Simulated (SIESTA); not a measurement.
Runs of SIESTA 5.4.2 on SiO2. Symmetry: I-42d, No. 122, tetragonal system. Conventional cell: a = 4.955 Å, b = 4.955 Å, c = 7.311 Å, α = 90.00°, β = 90.00°, γ = 90.00°. Si (site symmetry -4) is surrounded by 4 O at 1.61 Å. Around O (site symmetry 2) lie 2 Si at 1.61 Å. The cell comes from a database or a generator and needn't be the stable form of this composition.

```csv
task,level,potentials or basis,k mesh,wannier functions,bands left out below,projections,wannier mesh,gap on the mesh (eV),pressure (GPa),V0 of scaled cells (Å³/atom),B0 (GPa),largest force (eV/Å)
Wannier functions,PBEsol,"PseudoDojo 0.4 standard (PBEsol files), DZP (energy shift 0.003 Ry)",6 × 6 × 6,16,0,"["O:s", "O:p"]",5 × 5 × 5,(b),4.3,-,-,0.52
equation of state,PBEsol,"PseudoDojo 0.4 standard (PBEsol files), DZP (energy shift 0.003 Ry)",6 × 6 × 6,-,-,-,-,-,-,15.38,147,-
equation of state,LDA,"PseudoDojo 0.4 standard (LDA files), DZP (energy shift 0.003 Ry)",6 × 6 × 6,-,-,-,-,-,-,(a),156,-
Wannier functions,LDA,"PseudoDojo 0.4 standard (LDA files), DZP (energy shift 0.003 Ry)",6 × 6 × 6,16,0,"["O:s", "O:p"]",5 × 5 × 5,6.56,-0.1,-,-,0.23
band structure,PBEsol,"PseudoDojo 0.4 standard (PBEsol files), DZP (energy shift 0.003 Ry)",8 × 8 × 8,-,-,-,-,(c),4.3,-,-,0.52
band structure,LDA,"PseudoDojo 0.4 standard (LDA files), DZP (energy shift 0.003 Ry)",8 × 8 × 8,-,-,-,-,6.52,-0.1,-,-,0.23
```

Alike in all rows: no spin polarisation; cell as given; smearing fermi-dirac 0.05 eV; grid cutoff 800 Ry; energy shift 0.003 Ry.

Q: Fill in the values left out.

A: (a) 14.95; (b) 6.64; (c) 6.61.

Caveats: the basis of atomic orbitals isn't converged, which shifts pressures, moduli and gaps; the cell was scaled at fixed shape and fractional positions, which overstates the stiffness of a crystal with free parameters, most of all of layers and chains (some runs).

A k mesh can miss the band edges.

Not every run made on this cell is shown here.

Timing: 6 timed runs behind this (inputs of 6 atoms) needed 65 s to 7.6 min of wall time each (median 90 s), on one thread of Arm Neoverse V1 or Arm Neoverse V2. For example: LDA band structure, 65 s; PBEsol band structure, 68 s; LDA equation of state, 7.3 min; PBEsol equation of state, 7.6 min. This isn't a like-for-like benchmark. The hosts were shared with other jobs.
